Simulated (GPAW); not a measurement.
Runs of GPAW 26.7.0 on Fe. The structure is hexagonal, space group P6_3/mmc (No. 194). Conventional cell: a = 2.434 Å, b = 2.434 Å, c = 3.842 Å, α = 90.00°, β = 90.00°, γ = 120.00°. Fe (site symmetry -6m2) is surrounded by 12 Fe at 2.38 to 2.43 Å. This isn't the form of Fe at room conditions, which is bcc.

```tsv
task	level	potentials or basis	cell	k mesh	cutoff (eV)	maxiter	optimizer	fmax	max steps	mesh quality	gap on the mesh (eV)	pressure (GPa)	moment (μB)	relaxed volume (Å³/atom)
relaxation of cell and atoms	r2SCAN+D3(BJ)	GPAW PAW data sets (gpaw-data 1.2.1), pw	relaxed	9 × 9 × 5	600	150	LBFGS	0.05 eV/Å	100	not flagged	none	0.0	5.70	12.29
relaxation of cell and atoms	r2SCAN	GPAW PAW data sets (gpaw-data 1.2.1), pw	relaxed	9 × 9 × 5	600	150	FIRE	0.05 eV/Å	100	not flagged	none	0.0	5.81	(a)
relaxation of cell and atoms	rSCAN+D4	GPAW PAW data sets (gpaw-data 1.2.1), pw	relaxed	9 × 9 × 5	600	150	LBFGS	0.02 eV/Å	60	not flagged	none	0.0	(b)	12.17
single point	HSE06	GPAW PAW data sets (gpaw-data 1.2.1), pw	as given	4 × 4 × 3	450	60	-	-	-	coarse	none	-	5.00	-
```

Alike in all rows: spin collinear, ferromagnetic start; smearing fermi-dirac 0.05 eV.

Question: Estimate the missing entries.

Answer: (a) 12.51; (b) 5.58.

Caveats: some runs use coarse meshes; the PAW data sets were made with another functional, which shifts forces and pressure a little; each step starts from the last one's moments, so a moment once lost doesn't come back (some runs); the real-space grid changes only in steps as the cell moves (some runs); the volume moved by over 15 % at a fixed basis, so the end points are rough (some runs); pairwise dispersion overbinds metals, which lowers pressure and volume (some runs); exact exchange converges slowly with the k mesh, and this mesh is small (some runs).

A k mesh can miss the band edges.

A gap of «none» marks a metal or a gap under the smearing width.

Not every run made on this cell is shown here.

Wall times with 2 atoms in the input: r2SCAN+D3(BJ) cell relaxation, 11 min; rSCAN+D4 cell relaxation, 13 min; HSE06 single point, 31 min; r2SCAN cell relaxation, 31 min. They ran on one thread of Arm Neoverse V1 or Arm Neoverse V2. The times give a sense of scale, and aren't a controlled comparison. The hosts were shared, so the times are rough.
